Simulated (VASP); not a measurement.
Wanted: the native input for a VASP 6.6.1 run.

- Task: single point
- Functional: PBE
- Potentials or basis: VASP PAW PBE potentials, release 64 (Te, Pd)
- Cutoff: 520 eV
- k mesh: 6 × 6 × 4
- Occupations: gaussian, width 0.05 eV
- Spin: collinear spin, zero start
- Starting moments: [0.0, 0.0, -0.0] μB
- Hubbard terms: Pd d U = 2.0 eV
- Dipole correction: no
- Further INCAR settings: ALGO = Fast; EDIFF = 1e-06; NBANDS = 22

The structure of Te2Pd lies in POSCAR:

```
Te2Pd
1.0
    4.0279999100      0.0000000000      0.0000000000
   -2.0139999500      3.4883502500      0.0000000000
    0.0000000000      0.0000000000      5.1180000600
Te Pd
2 1
Direct
    0.3333333333      0.6666666667      0.2500000000
    0.6666666667      0.3333333333      0.7500000000
    0.0000000000      0.0000000000      0.0000000000
```

The input as run:

INCAR

```
PREC = Accurate
ENCUT = 520
EDIFF = 1E-6
ISMEAR = 0
SIGMA = 0.05
LREAL = False
LASPH = True
NELM = 150
ALGO = Fast
ISIF = 2
LWAVE = False
LCHARG = False
ISPIN = 2
MAGMOM = 0 0 0
LORBIT = 11
LMAXMIX = 4
LDAU = True
LDAUTYPE = 2
LDAUL = -1 2
LDAUU = 0 2
LDAUJ = 0 0
LDAUPRINT = 1
GGA = PE
NBANDS = 22
```

KPOINTS

```
regular mesh
0
Gamma
  6 6 4
```

Potentials or basis: VASP PAW PBE potentials, release 64 (Te, Pd).

Command:

```sh
$ cat potpaw_PBE.64/Te/POTCAR potpaw_PBE.64/Pd/POTCAR > POTCAR
$ mpirun -np 1 vasp_std > vasp.out
```

It gave:

The pressure is 6.1 GPa. The largest force is 0.919 eV/Å. The band gap on the k mesh is none (metal or under the smearing width). The net moment is 0.00 μB per cell. The valence electrons inside the program's atomic spheres are Te 3.33; Pd 9.84.

Caveat: the U is typed as a test and isn't derived for this compound.

Run time: 39 s on 1 thread of Intel(R) Xeon(R) 6975P-C (Granite Rapids), on a shared host, peak memory 0.24 GiB.
